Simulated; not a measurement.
Input file:

```yaml
crystal:
  lattice:
    - [3.6117280343, 0.0, 0.0]
    - [0.0, 3.6117280343, 0.0]
    - [0.0, 0.0, 3.6117280343]
  atoms:
    - { symbol: Cu, position: [0.0, 0.5, 0.5] }
    - { symbol: Cu, position: [0.5, 0.0, 0.5] }
    - { symbol: Cu, position: [0.5, 0.5, 0.0] }
    - { symbol: Pt, position: [0.0, 0.0, 0.0] }
basis:
  ecutwfc: 420
kpoints:
  mp_grid: { grid: [12, 12, 12] }
hamiltonian:
  xc: pbe
scf:
  occupations: { method: gaussian, width: 0.1 }
output:
  forces: true
  stress: true
  eigenvalues: true
```

Command:
```bash
dft run input.yaml --threads 1 --pin off --max-ram 2560MiB --backend cpu --events-out ev --progress --plain --runs-dir out
```

These are results of DFT PBE, scalar-relativistic, plane waves, PAW, not measurements.

Abridged output:

```
Pseudopotentials: kind: paw
Pseudopotential: Cu, paw, valence charge 19, recommended cutoff 420 eV (normal)
Pseudopotential: Pt, paw, valence charge 18, recommended cutoff 420 eV (normal)
Functional definition: PBE
Crystal: 4 atoms, lattice volume = 47.113 Å³
Basis set: ecut = 420 eV, 925 PW (Γ), exchange–correlation on 50×50×50 points (8 copies of the dense FFT grid, shifted against one another)
Bands: 45, of which v1, the nominal top of the filled ones, is band 38 counted from 1 (37 counted from 0)
Symmetry: 48 space group operations
Space group: Pm-3m (ITA 221), of the structure as read, at distance tolerance 3.6e-5 Å
k-points: 84 of 1728
Initial density: superposition of atomic densities (neutral atoms: chi_scale 0, normalization atom), corrected by the library's trained network
Initial wavefunctions: pseudopotential atomic-orbital guess
Functional: x = pbe(κ = 0.804, μ = 0.21951497), c = pbe(β = 0.06672455)
SCF iter   1: F=—  HF=-32398.818438 eV  |F-HF|=—  |Δ(HF+E_count)|=         —  Δρ=2.64e-3  dr2=1.18e-3  ethr=1.77e-3  ⟨swp⟩=5.5  Hψ=12171  notcnv=0  defer=48
SCF iter   2: F=—  HF=-32398.819561 eV  |F-HF|=—  |Δ(HF+E_count)|=   1.12e-3  Δρ=1.36e-3  dr2=3.34e-4  ethr=1.57e-6  ⟨swp⟩=3.2  Hψ=8670  notcnv=0  defer=52
SCF iter   3: F=—  HF=-32398.819601 eV  |F-HF|=—  |Δ(HF+E_count)|=   4.01e-5  Δρ=3.25e-4  dr2=2.00e-5  ethr=4.45e-7  ⟨swp⟩=2.0  Hψ=5391  notcnv=0  defer=52
SCF iter   4: F=—  HF=-32398.819602 eV  |F-HF|=—  |Δ(HF+E_count)|=   1.13e-6  Δρ=1.17e-4  dr2=3.62e-6  ethr=2.67e-8  ⟨swp⟩=2.0  Hψ=5337  notcnv=0  defer=52
SCF iter   5: F=—  HF=-32398.819603 eV  |F-HF|=—  |Δ(HF+E_count)|=   1.07e-6  Δρ=3.57e-5  dr2=5.07e-7  ethr=4.83e-9  ⟨swp⟩=2.0  Hψ=5434  notcnv=0  defer=52
SCF iter   6: F=-32398.819603 eV  HF=-32398.819604 eV  |F-HF|=4.52e-8  |Δ(HF+E_count)|=   7.37e-8  Δρ=1.30e-5  dr2=8.34e-8  ethr=1.33e-10  ⟨swp⟩=7.7  Hψ=16138  notcnv=0
SCF 1 converged in 6 iterations: F = -32398.819603 eV  dr2 = 8.34e-8
SCF converged after 6 iterations
Free energy (F): -32398.819603 eV
Harris-Foulkes:  -32398.819604 eV  (|F-HF|=4.52e-8)
Internal energy: -32398.812611 eV  (E = F + TS)
E sigma→0 (E₀):  -32398.816107 eV
Entropy (-TS):   -0.006992 eV (-1.748 meV/atom)
Fermi energy:    20.126743 eV
--- Per-component energies (eV) ---
  E_band       = -1059.119055
  E_kinetic    = 1544.756552
  E_local      = -13286.329324  (includes V_loc(G=0)·N_el)
  E_nonlocal   = 1370.551970
  E_hartree    = 5805.128301
  E_xc         = -534.084504
  E_vxc        = -654.497179  (∫ρ·V_xc dr)
  E_paw        = -14442.729964  (= ΣΔE_a)
  E_vpaw       = -1643.878008  (= ΣTr[D̂ρ^β])
  E_aug_tail   = 0.001093  (compensation charges beyond the density's cutoff)
  E_ewald      = -12856.106736
  E_smearing   = -0.006992  (= −TS)
--- Forces (eV/Å), atoms counted from 1 ---
  atom   1  Cu     0.00000000     0.00000000     0.00000000
  atom   2  Cu     0.00000000     0.00000000     0.00000000
  atom   3  Cu     0.00000000     0.00000000     0.00000000
  atom   4  Pt     0.00000000     0.00000000     0.00000000
--- Stress (GPa, compression-positive) ---
       20.319132       0.000000       0.000000
        0.000000      20.319132       0.000000
        0.000000       0.000000      20.319132
  P = ⅓ Tr σ = 20.3191 GPa (203.191 kbar)
--- Band table (eV; the first three rows and the last of 84) ---
  k-point 0: bands = ["-92.2139", "-92.1998", "-92.1998", "-77.9406", "-49.6232", "-49.6232", "-49.6232", "-49.5751", "-49.5751", "-49.5751", "-49.5492", "-49.5492", "-49.5492", "-32.1961", "-32.1961", "-32.1961", "10.2308", "14.0850", "14.0850", "15.0593", "15.0593", "15.0593", "15.3248", "17.2063", "17.2063", "17.2063", "18.2212", "18.2212", "18.7318", "18.8921", "18.8921", "18.8921", "19.4744", "19.4744", "20.1047", "20.1047", "20.1047", "21.9323", "21.9323", "21.9323", "27.8585", "29.7974", "29.7974", "32.1433", "32.1433"]
  k-point 1: bands = ["-92.2137", "-92.2000", "-92.1998", "-77.9406", "-49.6225", "-49.6225", "-49.6220", "-49.5752", "-49.5752", "-49.5751", "-49.5505", "-49.5497", "-49.5497", "-32.1970", "-32.1961", "-32.1961", "10.3239", "14.1302", "14.1320", "15.0873", "15.0930", "15.0930", "15.3504", "17.1736", "17.2308", "17.2308", "18.1937", "18.2302", "18.7065", "18.7850", "18.7850", "18.8922", "19.4091", "19.4392", "19.8418", "19.8418", "20.1009", "21.5049", "22.3194", "22.3194", "28.1009", "29.6771", "30.1399", "32.1255", "32.1460"]
  k-point 2: bands = ["-92.2130", "-92.2007", "-92.1998", "-77.9406", "-49.6204", "-49.6204", "-49.6184", "-49.5758", "-49.5758", "-49.5752", "-49.5542", "-49.5511", "-49.5511", "-32.1993", "-32.1962", "-32.1962", "10.5990", "14.2505", "14.2593", "15.1687", "15.1938", "15.1938", "15.4270", "17.0791", "17.3040", "17.3040", "18.1137", "18.2553", "18.4608", "18.4608", "18.6283", "18.8923", "19.2007", "19.3450", "19.4028", "19.4028", "20.0906", "20.5661", "23.1436", "23.1436", "28.4246", "29.3691", "31.2117", "31.9258", "31.9258"]
  k-point 83: bands = ["-92.2045", "-92.2045", "-92.2045", "-77.9402", "-49.6490", "-49.6127", "-49.6127", "-49.6127", "-49.5560", "-49.5560", "-49.5494", "-49.5494", "-49.5494", "-32.2047", "-32.2047", "-32.2047", "14.0261", "14.0261", "14.0261", "14.8619", "16.8499", "16.8499", "17.1598", "17.1598", "17.1598", "17.2506", "17.2506", "17.2506", "18.7462", "18.7462", "18.7462", "19.0030", "19.3680", "19.3680", "19.3680", "19.5274", "19.5274", "19.5274", "19.6408", "19.6408", "24.3847", "26.1364", "26.1364", "26.1364", "39.3297"]
```

The run converged.

Spin–orbit coupling is left out, which can shift energies with elements as heavy as these.

Timing: the PBE single point behind this (4 atoms in its input) took 8.2 s of wall time on one thread (processor not recorded). The program was a development build.
